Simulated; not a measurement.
Runs of the program on AlFe. Symmetry: Pm-3m, No. 221, cubic system. The conventional cell has a = 2.910 Å, b = 2.910 Å, c = 2.910 Å, α = 90.00°, β = 90.00°, γ = 90.00°. Around Fe (site symmetry m-3m) lie 8 Al at 2.52 Å. Al (site symmetry m-3m) is surrounded by 8 Fe at 2.52 Å.

```csv
task,level,cell,smearing,points for each segment of the path,gap on the mesh (eV),pressure (GPa),moment (μB),relaxed volume (Å³/atom)
single point,PBE,as given,gaussian 0.012 eV,-,none,(c),0.67,-
relaxation of cell and atoms,PBEsol+D4,relaxed,fermi-dirac 0.05 eV,-,-,0.0,0.59,11.32
band structure,revPBE,as given,fermi-dirac 0.05 eV,14,none,-3.3,0.67,-
relaxation of cell and atoms,RPBE,relaxed,fermi-dirac 0.05 eV,-,-,0.0,0.66,12.14
band structure,BLYP,as given,fermi-dirac 0.05 eV,14,none,(b),0.60,-
relaxation of cell and atoms,RPBE+D3(BJ),relaxed,fermi-dirac 0.05 eV,-,-,0.0,0.51,10.39
relaxation of cell and atoms,PBEsol+D3(BJ),relaxed,fermi-dirac 0.05 eV,-,-,0.0,(a),11.18
relaxation of cell and atoms,BLYP,relaxed,fermi-dirac 0.05 eV,-,none,0.0,0.59,12.18
```

Alike in all rows: potentials or basis built-in PAW; spin collinear, ferromagnetic start; k mesh 9 × 9 × 9; cutoff (eV) 420.

Task: Estimate the missing entries.

Result: (a) 0.57; (b) -1.9; (c) -6.1.

Caveats: the PAW data sets come from PBE, with cores solved anew for the run's functional, which leaves a small shift of forces and pressure (some runs); the plane-wave basis is chosen anew once the cell has moved, so the energies of steps on either side of that aren't comparable (some runs); the volume moved by over 15 % (some runs); the volume moved by -16 % from the deposited cell, more than functionals usually miss (some runs).

A gap of «none» marks a metal or a gap under the smearing width.

Timing: 8 timed runs behind this (inputs of 2 atoms) took 1.5 to 3.5 s of wall time each (median 2.5 s), on 2 threads of AMD EPYC 9R45 (Zen 5) or Intel Xeon Platinum 8375C (Ice Lake). Among them: PBE single point, 1.5 s; revPBE band structure, 1.7 s; PBEsol+D4 cell relaxation, 2.5 s; RPBE+D3(BJ) cell relaxation, 2.5 s; RPBE cell relaxation, 3.2 s; BLYP cell relaxation, 3.5 s. Each time covers all that its run computed. The hosts were shared, and the program was a development build.
